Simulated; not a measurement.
BaSi3Pt under changes of volume

One of the cells (19.892 Å³/atom); the others are scaled copies at fixed shape and fractional positions:

```xyz
5
Lattice="-2.2178 2.2178 5.0554 2.2178 -2.2178 5.0554 2.2178 2.2178 -5.0554" Properties=species:S:1:pos:R:3 pbc="T T T"
Pt    0.0000    0.0000    2.5354
Ba    0.0000    0.0000    6.0810
Si    0.0000    2.2178    3.6026
Si    2.2178    0.0000    3.6026
Si    0.0000    0.0000   10.0501
```

The cell is a database's computed one.

- Program: an electronic-structure code
- Functional: PBE
- Potentials or basis: built-in PAW
- Cutoff: 420 eV (not typed: the program's choice for these potentials)
- k mesh: 9 × 9 × 9
- Occupations: fermi-dirac, width 0.05 eV
- Spin: no spin polarisation

```tsv
volume (Å³/atom)	energy over the lowest point (meV/atom)	pressure (GPa)	largest force (eV/Å)
18.699	25.25	7.1	0.582
19.097	11.02	4.5	0.435
19.495	2.82	2.2	0.300
19.892	0.00	0.2	0.178
20.290	?	?	?
20.688	8.19	-3.3	0.082
21.086	18.20	-4.7	0.128
```

**Question.** What does the run at 20.290 Å³/atom give?

**Answer.** Energy over the lowest point 1.96 meV/atom; pressure -1.7 GPa; largest force 0.088 eV/Å.

Worked out: A Birch-Murnaghan fit of order 3 (a polynomial in V^(-2/3)) to the other rows has its minimum at 19.92 Å³/atom with B0 = V·E''(V) = 96 GPa and B' = 4.8 at fixed shape and positions, which overstates the stiffness. It gives 1.96 meV/atom at 20.290 Å³/atom, against the run's 1.96, and -dE/dV = -1.7 GPa, against -1.7.

Energies are extrapolated to zero smearing.

Run times: 7 timed runs behind this (PBE single point; inputs of 5 atoms) needed 8.2 to 12 s of wall time each (median 12 s), on 2 threads of Arm Neoverse V2. Launch command: `dft run input.yaml --threads 2 --pin off --max-ram 5120MiB --backend cpu --events-out ev --progress --plain --runs-dir out`. The hosts were shared, so the times are rough. The program was a development build.
